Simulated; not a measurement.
# Levels of theory for RbBH4 (F-43m)

All numbers come from an electronic-structure code. No magnetic order and no zero-point or thermal motion.

Structure: RbBH4 (F-43m) from a database structure, at its r2SCAN minimum. The symmetry is F-43m (No. 216, cubic); conventional cell a = 6.933 Å, 13.88 Å³ an atom. Around Rb lie 12 H at 2.93 Å and 6 B at 3.47 Å; around B lie 4 H at 1.22 Å and 6 Rb at 3.47 Å; around H lie 1 B at 1.22 Å and 3 Rb at 2.93 Å.

```cif
data_structure
_symmetry_space_group_name_H-M 'F-43m'
_symmetry_Int_Tables_number 216
_cell_length_a 6.9327
_cell_length_b 6.9327
_cell_length_c 6.9327
_cell_angle_alpha 90.000
_cell_angle_beta 90.000
_cell_angle_gamma 90.000
_cell_volume 333.21
loop_
_atom_site_label
_atom_site_type_symbol
_atom_site_symmetry_multiplicity
_atom_site_Wyckoff_symbol
_atom_site_fract_x
_atom_site_fract_y
_atom_site_fract_z
_atom_site_occupancy
Rb1 Rb 4 a 0.00000 0.00000 0.00000 1
B1 B 4 b 0.50000 0.00000 0.00000 1
H1 H 16 e 0.10197 0.39803 0.10197 1
```

Relaxed lattice by functional, symmetry kept:
```json
{"functional": "PBE", "k mesh": "6×6×6", "a (Å)": "7.034", "volume (Å³/atom)": "14.50"}
{"functional": "r2SCAN", "k mesh": "6×6×6", "a (Å)": "6.933", "volume (Å³/atom)": "13.88"}
{"functional": "PBEsol", "k mesh": "6×6×6", "a (Å)": "6.853", "volume (Å³/atom)": "13.41"}
{"functional": "LDA", "k mesh": "6×6×6", "a (Å)": "6.669", "volume (Å³/atom)": "12.36"}
```

On this one geometry the levels give:
```csv
level,k mesh,gap (eV),kind,edges,least direct gap (eV),rough cost
LDA,6×6×6,5.64,indirect,Γ → X,5.76,2.4 core-seconds
PBE,6×6×6,6.09,indirect,Γ → X,6.19,5 core-seconds
PBE+SOC,6×6×6,6.09,indirect,Γ → X,6.18,11 core-seconds
r2SCAN,6×6×6,6.49,indirect,Γ → X,6.60,6 core-seconds
r2SCANh,4×4×4,7.21,indirect,Γ → X,7.32,60 core-seconds
HSE06,4×4×4,7.34,indirect,Γ → X,7.45,50 core-seconds
DDH-PBE0,4×4×4,9.61,indirect,Γ → X,9.72,60 core-seconds
PBE0,4×4×4,8.10,indirect,Γ → X,8.21,40 core-seconds
```
PBE: smearing of 0.02 eV; the others have fixed occupations.
Wave cutoffs: 420 eV, 500 eV (r2SCAN, r2SCANh).
Costs come from shared machines and give only the order; PBE's includes the band path. The runs had 4 threads of Arm Neoverse V2, on a shared host.

The HSE06 gap is indirect, 7.34 eV (Γ to X), below the direct gap of 7.45 eV at X. Spin-orbit coupling changes the PBE gap by -0.004 eV, to 6.09 eV; at Γ the threefold valence level splits into a fourfold and a twofold level 0.011 eV apart, the fourfold one on top.

r2SCAN covers 32 % of the step from PBE to HSE06. Spin-orbit coupling moves PBE's least or direct gap by up to 0.012 eV, so it can be left out where a tenth of an eV counts. Among these functionals the gap stays indirect.

On the PBEsol cell (a = 6.853 Å), with PBEsol: The zone-centre optical frequencies run from 164 to 2329 cm⁻¹, none imaginary (the rest of the zone wasn't tested). With the long-range field the highest mode reaches 2354 cm⁻¹. The electronic dielectric tensor ε∞ is 2.40 in all directions. With the ions relaxed, ε⁰ is 4.8 in all directions. Born charges, averaged over directions: Rb +1.17, B +0.16, H -0.33 e.

Only the levels marked +SOC include spin-orbit coupling.

The meshes of the hybrids are coarse, so their gaps aren't converged to the digits shown.
